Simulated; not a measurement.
# HgSe (Fm-3m): elastic constants with PBEsol

Aim: the elastic constants of HgSe with PBEsol.

Everything below comes from runs of the program. Logs are shortened: lines on timing, memory, paths and dates and some standing lists are left out, and cuts for length are marked.

## 1. The structure

Symmetry: Fm-3m, No. 225, cubic system. Conventional cell: a = 5.809 Å, b = 5.809 Å, c = 5.809 Å, α = 90.00°, β = 90.00°, γ = 90.00°. Hg (site symmetry m-3m) has 6 Se at 2.90 Å as nearest neighbours. Around Se (site symmetry m-3m) lie 6 Hg at 2.90 Å.

Measurements of this composition are mostly on another form, of space group No. 216.

## 2. Elastic constants, PBEsol

input.yaml reads:

```yaml
crystal:
  lattice:
    - [0.0, 2.904612, 2.904612]
    - [2.904612, 0.0, 2.904612]
    - [2.904612, 2.904612, 0.0]
  atoms:
    - { symbol: Hg, position: [0.0, 0.0, 0.0] }
    - { symbol: Se, position: [0.5, 0.5, 0.5] }
hamiltonian:
  xc: pbesol
  pseudopotentials: { kind: paw }
kpoints:
  mp_grid: { grid: [6, 6, 6] }
scf:
  occupations: { method: fermi_dirac, width: 0.05 }
output:
  forces: true
  stress: true
elastic:
  mode: clamped_ion
  stencil: two_point
```

Potentials or basis: built-in PAW.

Run with:

```
dft run input.yaml --threads 2 --pin off --max-ram 5632MiB --backend cpu --events-out ev --progress --plain --runs-dir out
```

Output:

```text
Warning: RAYON_NUM_THREADS=2 ignored (pool sized by the plan → 2); use --threads N
Engine: dft, aarch64-unknown-linux-gnu
Pseudopotentials: kind: paw
Pseudopotential: Hg, paw, valence charge 20, recommended cutoff 420 eV (normal), Hg.paw
Pseudopotential: Se, paw, valence charge 16, recommended cutoff 420 eV (normal), Se.paw
Functional definition: PBEsol
  exchange = pbesol_x
  correlation = pbesol_c
Crystal: 2 atoms, lattice volume = 49.011 Å³
Basis set: ecut = 420 eV, 941 PW (Γ), exchange–correlation on 60×60×60 points (8 copies of the dense FFT grid, shifted against one another)
Bands: 22, of which v1, the nominal top of the filled ones, is band 18 counted from 1 (17 counted from 0)
Symmetry: 48 space group operations
Space group: Fm-3m (ITA 225), of the structure as read, at distance tolerance 3.7e-5 Å
k-points: 16 of 216
Non-local potential: Hg, projectors of the file, l = 0: 3, l = 1: 2, l = 2: 2, l = 3: 1
Non-local potential: Se, projectors of the file, l = 0: 2, l = 1: 2, l = 2: 3, l = 3: 1
PAW form: soft (Blöchl's): semilocal exchange-correlation on the pseudo side does not see the compensation charge
PAW frozen core: Hg, regenerated for the run's functional, and the local potential with it (the file was generated under x = pbe(κ = 0.804, μ = 0.2195149727645171), c = pbe(β = 0.06672455060314922))
PAW frozen core: Se, regenerated for the run's functional, and the local potential with it (the file was generated under x = pbe(κ = 0.804, μ = 0.2195149727645171), c = pbe(β = 0.06672455060314922))
PAW one-centre angular grid: Hg, 590 points (default); XC on 64 Gauss nodes
PAW one-centre angular grid: Se, 590 points (default); XC on 64 Gauss nodes
Initial density: superposition of atomic densities (neutral atoms: chi_scale 0, normalization atom), corrected by the library's trained network
Initial wavefunctions: pseudopotential atomic-orbital guess
Functional: x = pbesol(κ = 0.804, μ = 0.12345679012345678), c = pbesol(β = 0.046)
SCF iter   1: F=—  HF=-19092.397931 eV  |F-HF|=—  |Δ(HF+E_count)|=         —  Δρ=6.78e-3  dr2=3.21e-2  ethr=1.77e-3  ⟨swp⟩=5.9  Hψ=1481  notcnv=0
preconditioner: auto → LDOS  [metal: Δε(μ)=0.064 eV  Ē_g=10.964 eV  σ=0.050 eV  W_gap=0.28  n_scr=14 (ndim 8)  ℏωp=22.5 eV  f_vac=0.040  D(μ)=1.63/eV (n_scr^D=14)  β→1.0]
SCF iter   2: F=—  HF=-19092.390046 eV  |F-HF|=—  |Δ(HF+E_count)|=   7.88e-3  Δρ=4.13e-3  dr2=6.34e-3  ethr=8.93e-5  ⟨swp⟩=2.7  Hψ=776  notcnv=0
SCF iter   3: F=—  HF=-19092.388378 eV  |F-HF|=—  |Δ(HF+E_count)|=   1.67e-3  Δρ=1.29e-3  dr2=1.45e-3  ethr=1.76e-5  ⟨swp⟩=2.0  Hψ=686  notcnv=0
SCF iter   4: F=—  HF=-19092.387887 eV  |F-HF|=—  |Δ(HF+E_count)|=   4.91e-4  Δρ=3.97e-4  dr2=1.11e-4  ethr=4.03e-6  ⟨swp⟩=2.0  Hψ=572  notcnv=0
SCF iter   5: F=—  HF=-19092.387851 eV  |F-HF|=—  |Δ(HF+E_count)|=   3.64e-5  Δρ=9.57e-5  dr2=7.21e-6  ethr=3.08e-7  ⟨swp⟩=2.0  Hψ=566  notcnv=0
SCF iter   6: F=—  HF=-19092.387810 eV  |F-HF|=—  |Δ(HF+E_count)|=   4.12e-5  Δρ=1.40e-5  dr2=7.98e-8  ethr=2.00e-8  ⟨swp⟩=2.9  Hψ=577  notcnv=0
SCF iter   7: F=—  HF=-19092.387821 eV  |F-HF|=—  |Δ(HF+E_count)|=   1.19e-5  Δρ=2.58e-6  dr2=3.91e-9  ethr=2.22e-10  ⟨swp⟩=2.0  Hψ=493  notcnv=0
SCF iter   8: F=—  HF=-19092.387821 eV  |F-HF|=—  |Δ(HF+E_count)|=  6.33e-10  Δρ=1.88e-7  dr2=1.22e-11  ethr=1.09e-11  ⟨swp⟩=2.2  Hψ=498  notcnv=0
SCF iter   9: F=—  HF=-19092.387821 eV  |F-HF|=—  |Δ(HF+E_count)|=  1.09e-11  Δρ=1.75e-8  dr2=4.82e-14  ethr=1.00e-12  ⟨swp⟩=3.1  Hψ=1593  notcnv=0
SCF iter  10: F=-19092.387821 eV  HF=-19092.387821 eV  |F-HF|=7.28e-12  |Δ(HF+E_count)|=  1.09e-11  Δρ=1.50e-9  dr2=4.49e-16  ethr=1.00e-12  ⟨swp⟩=4.0  Hψ=1095  notcnv=0
SCF 1 converged in 10 iterations: F = -19092.387821 eV  dr2 = 4.49e-16
[... 62 lines left out ...]
  E_vpaw       = -226.768909  (= ΣTr[D̂ρ^β])
  E_aug_tail   = 0.000302  (compensation charges beyond the density's cutoff)
  E_ewald      = -4592.016578
  E_core_change = 1.337102  (= ΣΔE_core)
  E_smearing   = -0.015145  (= −TS)
  E_closure    = 0.000000  (closes the sum)
  Σ components = -19092.387821   (vs F -19092.387821, Δ=0.00e0)
--- Forces (eV/Å), atoms counted from 1 ---
  atom   1  Hg    -0.00000000     0.00000000     0.00000000
  atom   2  Se     0.00000000     0.00000000     0.00000000
  max |Σ_I F_I| component: 4.54e-30 eV/Å
--- Stress (GPa, compression-positive) ---
       -4.532984       0.000000      -0.000000
        0.000000      -4.532984       0.000000
       -0.000000      -0.000000      -4.532984
  P = ⅓ Tr σ = -4.5330 GPa (-45.330 kbar)
--- Band table (eV; the first three rows and the last of 16) ---
  k-point 0: bands = ["-103.7284", "-52.1238", "-52.1238", "-52.1238", "-36.9654", "-36.9654", "-36.9649", "-36.9649", "-36.9649", "-2.7601", "4.3082", "4.3082", "4.3359", "4.3359", "4.3359", "9.0827", "9.5386", "9.5386", "9.5386", "19.6786", "19.6786", "19.6786"]
  k-point 1: bands = ["-103.7284", "-52.1241", "-52.1239", "-52.1239", "-36.9654", "-36.9654", "-36.9649", "-36.9648", "-36.9648", "-2.5645", "4.1827", "4.1827", "4.2775", "4.3925", "4.3925", "7.2067", "9.8070", "9.8070", "11.4997", "17.1870", "18.2102", "18.2102"]
  k-point 2: bands = ["-103.7284", "-52.1245", "-52.1240", "-52.1240", "-36.9653", "-36.9653", "-36.9648", "-36.9648", "-36.9648", "-2.1091", "3.9505", "3.9505", "3.9561", "4.5157", "4.5157", "5.8624", "10.3760", "10.3760", "13.0052", "15.3043", "16.4024", "16.4024"]
  k-point 15: bands = ["-103.7284", "-52.1245", "-52.1243", "-52.1242", "-36.9654", "-36.9653", "-36.9649", "-36.9647", "-36.9646", "-1.8642", "4.1275", "4.2039", "4.4368", "4.6687", "4.9549", "6.8917", "6.8922", "7.8085", "11.4555", "17.1143", "17.3533", "18.5708"]
--- Elastic constants: 2 strain directions × 2 members + reference (group order 48) ---
  dense FFT box of the reference and of every strained cell: 30×30×30
  strains applied: 11, 23; error gains: componentwise 1.00 (the most a stress slope's error grows in a printed constant), spectral 1.73 (1 for all six strains in a standard setting)
  C = ∂σ_k/∂η_j (tension-positive GPa; Voigt order 11 22 33 23 13 12):
        59.340     39.922     39.922     -0.000     -0.000      0.000
        39.922     59.340     39.922      0.000     -0.000     -0.000
        39.922     39.922     59.340     -0.000      0.000      0.000
        -0.000      0.000      0.000     18.079     -0.000     -0.000
         0.000     -0.000     -0.000     -0.000     18.079      0.000
         0.000     -0.000     -0.000     -0.000     -0.000     18.079
  reference stress σ⁰ (GPa):      4.533      4.533      4.533      0.000      0.000     -0.000
  C* (energy form; C + prestress term) asymmetry max|C*_kj − C*_jk| = 2.132e-14 GPa — a small one proves nothing (zero by symmetry where the batch's group is 432, −43m or m−3m); a large one is finite-difference/SCF noise where every solve meets its electron count
  moduli (Voigt/Reuss/Hill, GPa): K = 46.39/46.39/46.39   G = 14.73/13.44/14.09   E = 38.38   ν = 0.362
  mechanically stable: yes (min eigenvalue of sym C = 18.08 GPa)
  strain η (Voigt 11):  stress-route row diagonal C_11 = 59.34 GPa, energy-path curvature d²(F+E_count+ΔE)/dδ²/Ω₀ = 59.41 GPa
         δ    σ_11 (GPa)             F (eV)   n_scf  n_hpsi   n_pw
    -2.000e-3       4.4115      -19092.3905623       8   12614    982
     2.000e-3       4.6488      -19092.3850154       6   10763    982
  strain η (Voigt 23):  stress-route row diagonal C_44 = 18.08 GPa, energy-path curvature d²(F+E_count+ΔE)/dδ²/Ω₀ = 15.89 GPa
         δ    σ_23 (GPa)             F (eV)   n_scf  n_hpsi   n_pw
    -2.000e-3      -0.0362      -19092.3878177       7   17024    982
     2.000e-3       0.0362      -19092.3878177       5   15105    982
```

elastic.tsv:

```text
# convention: tension-positive GPa; Voigt order 11 22 33 23 13 12; engineering shear strains; stresses and constants hold the Pulay correction, whose part of sigma0, of c and of each member's stress the lines and columns named pulay_correction_..._gpa give (of c_energy it is that of c and, on the columns of strains 1 to 3, that of sigma0; of a layer's constants it is that of c in the plane, times a tenth of its plane spacing in ang); where a line pulay_correction_withheld stands none holds it
[... 15 lines left out ...]
6	2.1914239433e-31	-6.1357243903e-31	-1.9721522631e-31	-1.2370089824e-47	-2.4740179649e-47	1.8078906532e1	-7.2378474470e-18	-7.2378474470e-18	-7.2378474470e-18	-1.2370089824e-47	-2.4740179649e-47	1.8078906532e1	-7.9444598324e-34	5.7777898332e-34	1.4444474583e-34	3.4724534931e-51	6.9449069861e-51	-5.0749964657e-3
```

elastic_members.tsv:

```text
[... 14 lines left out ...]
3	2.0000000000e-3	4.5330392535e0	4.5330385867e0	4.5330385867e0	3.6157843759e-2	1.0856771171e-16	-4.3427084682e-18	-1.9092387818e4	-1.9092380245e4	5	15105	982	nan	nan	0.0000000000e0	-2.6833990601e-2	-2.6787348275e-2	-2.6787348275e-2	-1.0150297168e-5	1.9084168073e-20	-2.5445557431e-20	-3.7063370818e-6	0.0000000000e0
```

Wall time 4.6 s (2 threads of Arm Neoverse V2, shared host); peak memory 0.37 GiB.

What came out:

```
Free energy                                 : -19092.3878 eV
Pressure                                    : -4.5 GPa
Band gap on the k mesh                      : none (metal or under the smearing width)
Clamped-ion elastic constants C11, C12, C44 : 59, 40, 18 GPa
Voigt bulk modulus                          : 46 GPa
```

Elastic tensor in Voigt notation (GPa, ions clamped, in the Cartesian axes of the cell as first typed):
```
59 40 40  0  0  0
40 59 40  0  0  0
40 40 59  0  0  0
 0  0  0 18  0  0
 0  0  0  0 18  0
 0  0  0  0  0 18
```

Caveat: the cell is more than 3 GPa from zero pressure, which shifts response properties; elastic constants of metals need much finer meshes, so these are rough; the PAW data sets come from PBE, with cores solved anew for the run's functional, which leaves a small shift of forces and pressure.
